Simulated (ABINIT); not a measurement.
The system is GaP.

```
CELL_PARAMETERS angstrom
3.84172 0.00000 0.00000
-1.92086 3.32703 0.00000
0.00000 0.00000 6.33293
ATOMIC_POSITIONS crystal
Ga 0.33333 0.66667 0.00005
Ga 0.66667 0.33333 0.50005
P 0.33333 0.66667 0.37395
P 0.66667 0.33333 0.87395
```

Measurements of this composition are mostly on another form, of space group No. 216.

Base run:

```yaml
Program: ABINIT 10.8.3 (patched build)
Functional: LDA
Potentials_or_basis: PseudoDojo NC SR LDA v0.4.1 standard
Cutoff: 1088 eV
k_mesh: 6 × 6 × 3
Occupations: fermi-dirac, width 0.05 eV
Spin: no spin polarisation
```

Its results: band gap on the k mesh 1.19 eV, direct; largest force 0.006 eV/Å.

Task: The run is repeated on the same cell with these changes: functional from LDA to PBE; potentials or basis from PseudoDojo NC SR LDA v0.4.1 standard to PseudoDojo NC SR PBE v0.4.1 standard; cutoff from 1088 eV to 980 eV. What comes out?

Result: Band gap on the k mesh 1.36 eV, direct; largest force 0.006 eV/Å.

Caveats: an odd mesh through Γ misses points on the zone boundary, where band edges often lie.

Wall-clock times with 4 atoms in the input: PBE single point, 19 s on 4 MPI ranks of Intel Xeon 6975P-C (Granite Rapids); LDA single point, 28 s on 4 MPI ranks of Arm Neoverse V2. Launch command: `mpirun --bind-to none -np 4 abinit run.abi > log 2>&1`. This isn't a like-for-like benchmark. The hosts were shared with other jobs.
